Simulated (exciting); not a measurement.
# TiSi (Amm2) in exciting: reference runs

How does TiSi come out in PBEsol? The cell is run as given.

All numbers are computed with exciting sodium; they aren't measurements. Logs are shortened: lines on timing, memory, paths and dates and some standing lists are left out, and cuts for length are marked.

### 1 The crystal as given

Symmetry: Amm2, No. 38, orthorhombic system. The conventional cell has a = 3.799 Å, b = 3.613 Å, c = 4.279 Å, α = 90.00°, β = 90.00°, γ = 90.00°. Around Ti (site symmetry mm2) lie 8 Si at 2.62 to 2.90 Å and 4 Ti at 2.80 Å. Around Si (site symmetry mm2) lie 8 Ti at 2.62 to 2.90 Å and 4 Si at 2.80 Å.

The cell comes from a database or a generator and needn't be the stable form of this composition.

### 2 Single point, PBEsol

The input, input.xml:

```xml
<input>
  <title>TiSi</title>
  <structure speciespath="./" tshift="false">
    <crystal scale="1">
      <basevect>7.178973171421 0.000000000000 0.000000000000</basevect>
      <basevect>0.000000000000 3.414162520183 4.043033138840</basevect>
      <basevect>0.000000000000 -3.414162520183 4.043033138840</basevect>
    </crystal>
    <species speciesfile="Ti.xml" rmt="2">
      <atom coord="0.000000000000 0.044836000000 0.044836000000"/>
    </species>
    <species speciesfile="Si.xml" rmt="2">
      <atom coord="0.500000000000 0.556664000000 0.556664000000"/>
    </species>
  </structure>
  <groundstate do="fromscratch" ngridk="7 10 10" rgkmax="9" gmaxvr="14" lmaxapw="10" lmaxmat="10" lmaxvr="8" xctype="GGA_PBE_SOL" stype="Fermi Dirac" swidth="0.00183747" nempty="14" ValenceRelativity="iora*" epsengy="1e-05" epspot="1e-05" maxscl="60" tforce="true" outputlevel="normal"/>
</input>
```

Potentials or basis: all-electron LAPW+lo, shipped species files, valence relativity iora*.

On the command line:

```sh
> OMP_NUM_THREADS=1 exciting_smp
```

INFO.OUT:

```text
================================================================================
EXCITING SODIUM started
[... 10 lines left out ...]

 Lattice vectors (cartesian) :
      7.1789731714      0.0000000000      0.0000000000
      0.0000000000      3.4141625202      4.0430331388
      0.0000000000     -3.4141625202      4.0430331388

 Reciprocal lattice vectors (cartesian) :
      0.8752206140      0.0000000000     -0.0000000000
     -0.0000000000      0.9201649409      0.7770385613
      0.0000000000     -0.9201649409      0.7770385613

 Unit cell volume                           :     198.1909491377
 Brillouin zone volume                      :       1.2515718529

 Species :    1 (Ti)
     parameters loaded from                 :    Ti.xml
     name                                   :    titanium
     nuclear charge                         :     -22.00000000
     electronic charge                      :      22.00000000
     atomic mass                            :   87256.20311000
     muffin-tin radius                      :       2.00000000
     # of radial points in muffin-tin       :     350

     atomic positions (lattice) :
       1 :   0.00000000  0.04483600  0.04483600

 Species :    2 (Si)
     parameters loaded from                 :    Si.xml
     name                                   :    silicon
     nuclear charge                         :     -14.00000000
     electronic charge                      :      14.00000000
     atomic mass                            :   51196.73454000
     muffin-tin radius                      :       2.00000000
     # of radial points in muffin-tin       :     300

     atomic positions (lattice) :
       1 :   0.50000000  0.55666400  0.55666400

 Total number of atoms per unit cell        :       2

 Spin treatment                             :    spin-unpolarised

 Number of Bravais lattice symmetries       :       8
 Number of crystal symmetries               :       4

 k-point grid                               :       7   10   10
 Total number of k-points                   :     220
 k-point set is reduced with crystal symmetries

 R^MT_min * |G+k|_max (rgkmax)              :       9.00000000
 Species with R^MT_min                      :       1 (Ti)
 Maximum |G+k| for APW functions            :       4.50000000
 Maximum |G| for potential and density      :      14.00000000

 G-vector grid sizes                        :      32    24    24
 Total number of G-vectors                  :    9199

 Maximum angular momentum used for
     APW functions                          :      10
     computing H and O matrix elements      :      10
     potential and density                  :       8
     inner part of muffin-tin               :       2

 Total nuclear charge                       :     -36.00000000
 Total electronic charge                    :      36.00000000
 Total core charge                          :      20.00000000
 Total valence charge                       :      16.00000000

 Number of empty states                     :      14
 Total number of valence states             :      23

 Maximum Hamiltonian size                   :     335
 Maximum number of plane-waves              :     318
 Total number of local-orbitals             :      17

 Exchange-correlation type                  :      22
     PBEsol, Phys. Rev. Lett. 100, 136406 (2008)
     Generalised gradient approximation (GGA)

[... 20 lines left out ...]
+ SCF iteration number :    1                                                  +
++++++++++++++++++++++++++++++++++++++++++++++++++++++++++++++++++++++++++++++++
 Total energy                               :     -1140.13318900
 _______________________________________________________________
 Fermi energy                               :         0.38046486
 Kinetic energy                             :      1152.25472851
 Coulomb energy                             :     -2230.85623183
 Exchange energy                            :       -59.78205110
 Correlation energy                         :        -1.74963458

 DOS at Fermi energy (states/Ha/cell)       :        28.07289952

 Electron charges :
     core                                   :        20.00000000
     core leakage                           :         0.00385512
     valence                                :        16.00000000
     interstitial                           :         4.78544358
     charge in muffin-tin spheres :
                  atom     1    Ti          :        19.49973679
                  atom     2    Si          :        11.71481964
     total charge in muffin-tins            :        31.21455642
     total charge                           :        36.00000000

++++++++++++++++++++++++++++++++++++++++++++++++++++++++++++++++++++++++++++++++
+ SCF iteration number :    2                                                  +
++++++++++++++++++++++++++++++++++++++++++++++++++++++++++++++++++++++++++++++++
 Total energy                               :     -1141.58658766
 _______________________________________________________________
 Fermi energy                               :         0.37563490
 Kinetic energy                             :      1151.51131312
 Coulomb energy                             :     -2231.50462062
 Exchange energy                            :       -59.84333888
 Correlation energy                         :        -1.74994128

 DOS at Fermi energy (states/Ha/cell)       :        28.87168660

 Electron charges :
     core                                   :        20.00000000
     core leakage                           :         0.00381215
     valence                                :        16.00000000
     interstitial                           :         4.72548257
     charge in muffin-tin spheres :
                  atom     1    Ti          :        19.57176578
                  atom     2    Si          :        11.70275165
     total charge in muffin-tins            :        31.27451743
     total charge                           :        36.00000000
[... 325 lines left out ...]
++++++++++++++++++++++++++++++++++++++++++++++++++++++++++++++++++++++++++++++++
+ SCF iteration number :   14                                                  +
++++++++++++++++++++++++++++++++++++++++++++++++++++++++++++++++++++++++++++++++
 Total energy                               :     -1142.42682143
 _______________________________________________________________
 Fermi energy                               :         0.37522812
 Kinetic energy                             :      1151.05052196
 Coulomb energy                             :     -2231.84866892
 Exchange energy                            :       -59.87900618
 Correlation energy                         :        -1.74966829

 DOS at Fermi energy (states/Ha/cell)       :        28.20566272

 Electron charges :
     core                                   :        20.00000000
     core leakage                           :         0.00372558
     valence                                :        16.00000000
     interstitial                           :         4.67987749
     charge in muffin-tin spheres :
                  atom     1    Ti          :        19.58691914
                  atom     2    Si          :        11.73320337
     total charge in muffin-tins            :        31.32012251
     total charge                           :        36.00000000

 RMS change in effective potential (target) :  0.306831E-08  ( 0.100000E-04)
 Absolute change in total energy   (target) :  0.123155E-05  ( 0.100000E-04)
 Charge distance                   (target) :  0.663875E-08  ( 0.100000E-04)
 Abs. change in max-nonIBS-force   (target) :  0.852696E-07  ( 0.500000E-04)

++++++++++++++++++++++++++++++++++++++++++++++++++++++++++++++++++++++++++++++++
| Convergency criteria checked for the last 2 iterations                       +
| Convergence targets achieved. Performing final SCF iteration                 +
++++++++++++++++++++++++++++++++++++++++++++++++++++++++++++++++++++++++++++++++
 Total energy                               :     -1142.42682124
 _______________________________________________________________
 Fermi energy                               :         0.37522812
 Kinetic energy                             :      1151.05052201
 Coulomb energy                             :     -2231.84866879
 Exchange energy                            :       -59.87900617
 Correlation energy                         :        -1.74966829

 DOS at Fermi energy (states/Ha/cell)       :        28.20566334

 Electron charges :
     core                                   :        20.00000000
     core leakage                           :         0.00372558
     valence                                :        16.00000000
     interstitial                           :         4.67987750
     charge in muffin-tin spheres :
                  atom     1    Ti          :        19.58691913
                  atom     2    Si          :        11.73320337
     total charge in muffin-tins            :        31.32012250
     total charge                           :        36.00000000

++++++++++++++++++++++++++++++++++++++++++++++++++++++++++++++++++++++++++++++++
+ Self-consistent loop stopped                                                 +
++++++++++++++++++++++++++++++++++++++++++++++++++++++++++++++++++++++++++++++++
 STATE.OUT is written

--------------------------------------------------------------------------------
- Writing atomic positions and forces                                          -
--------------------------------------------------------------------------------

 Atomic positions (lattice) :
 atom     1  Ti  :     0.00000000    0.04483600    0.04483600
 atom     2  Si  :     0.50000000    0.55666400    0.55666400

 Total atomic forces including IBS (cartesian) :
 atom     1  Ti  :     0.00000000   -0.00000000    0.00083693
 atom     2  Si  :     0.00000000    0.00000000   -0.00083693

 Atomic force components including IBS (cartesian) :
 atom     1  Ti  :     0.00000000    0.00000000   -0.00253742   HF force
                 :     0.00000000   -0.00000000    0.00345044   core correction
                 :     0.00000000    0.00000000   -0.00007609   IBS correction
 atom     2  Si  :     0.00000000   -0.00000000    0.00253742   HF force
                 :     0.00000000    0.00000000   -0.00345044   core correction
                 :     0.00000000    0.00000000    0.00007609   IBS correction

********************************************************************************
* Groundstate module stopped                                                   *
********************************************************************************

================================================================================
| EXCITING SODIUM stopped                                                      =
================================================================================
```

It took 6.7 min on 1 thread of Arm Neoverse V1, shared host; peak memory 0.13 GiB.

Results:

| Property | Result |
| --- | --- |
| Free energy | -31087.0262 eV |
| Largest force | 0.043 eV/Å |
| Band gap on the k mesh | none (metal or under the smearing width) |
| All electrons inside the program's atomic spheres | Ti 19.59; Si 11.73 (radii Ti 2.0, Si 2.0 bohr) |

Forces on the atoms (eV/Å):
```
Ti   0.000  0.000  0.043
Si   0.000  0.000 -0.043
```

Caveat: the log's total energy holds no entropy term; the free energy is that total less TS from the occupations.
